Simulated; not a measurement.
AsP: what symmetry allows forces and stress to be

```
P As
1.0
     1.86891    1.07901    3.67307
    -1.86891    1.07901    3.67307
     0.00000   -2.15803    3.67307
P As
1 1
Direct
  0.77553 0.77553 0.77553
  0.22447 0.22447 0.22447
```

Computed with DFT PBE, scalar-relativistic, plane waves, PAW.

Settings: cutoff 420 eV, Γ-centred mesh 15×15×15 on the computed 2-atom cell, Gaussian smearing of 0.10 eV; no spin polarisation.

This distorted cell has space group R3m, with 6 operations.

Q: Without a calculation: in which directions can each atom feel a force?

A: A force must be left unchanged by every operation that keeps its atom in place, so it lies in the space that those operations leave fixed. Atoms that the group maps onto each other feel forces of one size.
```
atom site symmetry operations at the site equivalent to atom allowed force (Cartesian)
  P1             3m                       6                   1   along (0.00, 0.00, 1.00)
 As2             3m                       6                   2   along (0.00, 0.00, 1.00)
```

That leaves 2 independent force components of 6, tied by 1 condition that the forces sum to zero, so 1 remains. A relaxation in this cell that keeps the symmetry moves the atoms in these directions alone.

Q: And the stress tensor?

A: It must be invariant under the point group, which leaves 2 independent components: yz, xz, xy vanish; xx = yy.

Q: Do the computed values obey this?

A: Yes. Forces (eV/Å):
```
P1   0.000  0.000  0.586
As2  0.000  0.000 -0.586
```

Stress (GPa, compression positive, xx yy zz yz xz xy): -5.79 -5.79 -4.71 0.00 0.00 0.00. The program imposes the same operations on density, forces and stress, so this confirms the analysis and is no independent test of the calculation.

The cell holds layers, and where no dispersion correction was added their binding is poorly described.

Cost: the PBE single point behind this (2 atoms in its input) needed 17 s of wall time on one thread (processor not recorded). The program was a development build.
